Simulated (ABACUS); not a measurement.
The system is SmAs.

```
Sm As
1.0
     0.00000    2.96050    2.96050
     2.96050    0.00000    2.96050
     2.96050    2.96050    0.00000
Sm As
1 1
Direct
  0.00000 0.00000 0.00000
  0.50000 0.50000 0.50000
```

| Quantity | Value |
| --- | --- |
| Program | ABACUS 3.10.1 |
| Task | single point |
| Functional | PBE |
| Potentials or basis | PseudoDojo NC SR 0.4.1 PBE standard, lanthanides 3+ (f in core) |
| Cutoff | 1361 eV |
| Density cutoff | 5442 eV |
| Basis | DZP LCAO (the cutoffs set its grid) |
| k mesh | 8 × 8 × 8 |
| Occupations | fermi-dirac, width 0.05 eV |
| Spin | collinear spin, ferromagnetic start |
| Starting moments | [1.0, 1.0] μB |

On this cell: largest force zero by symmetry; net moment 0.00 μB per cell; band gap on the k mesh none (metal or under the smearing width).

The same run follows on a disturbed copy (atoms moved at random, drawn with an rms of 0.05 Å):

```
Sm As
1.0
     0.00000    2.96050    2.96050
     2.96050    0.00000    2.96050
     2.96050    2.96050    0.00000
Sm As
1 1
Direct
  0.02303 0.99173 0.99646
  0.49807 0.50090 0.49207
```

Question: What changes?

Answer: The energy (extrapolated to zero smearing) moves by +12.2 meV/atom; largest force 0.468 eV/Å; net moment 0.00 μB per cell; band gap on the k mesh none (metal or under the smearing width).

Forces in eV/Å, atoms in the order of the input:
```
Sm   0.066 -0.408 -0.218
As  -0.066  0.408  0.218
```

Caveats: the atomic orbitals were generated for these runs and aren't a published set; the magnetic or orbital state may not be the lowest; all typed moments are zero, and the program then starts from 1 μB on every atom; spin-orbit coupling is left out, which moves the levels of the heavy elements; the 4f electrons are frozen in the core as for a trivalent ion, so they carry no moment and show no levels; the basis of atomic orbitals isn't converged, which shifts pressures, moduli and gaps.

Of two timed runs behind this (PBE single point; inputs of 2 atoms), the shorter needed 20 s of wall time and the longer 33 s, on 4 MPI ranks of Intel Xeon at 2.6 GHz (Ice Lake). Launch command: `OMP_NUM_THREADS=1 mpirun -np 4 abacus > log`. The hosts were shared with other jobs.
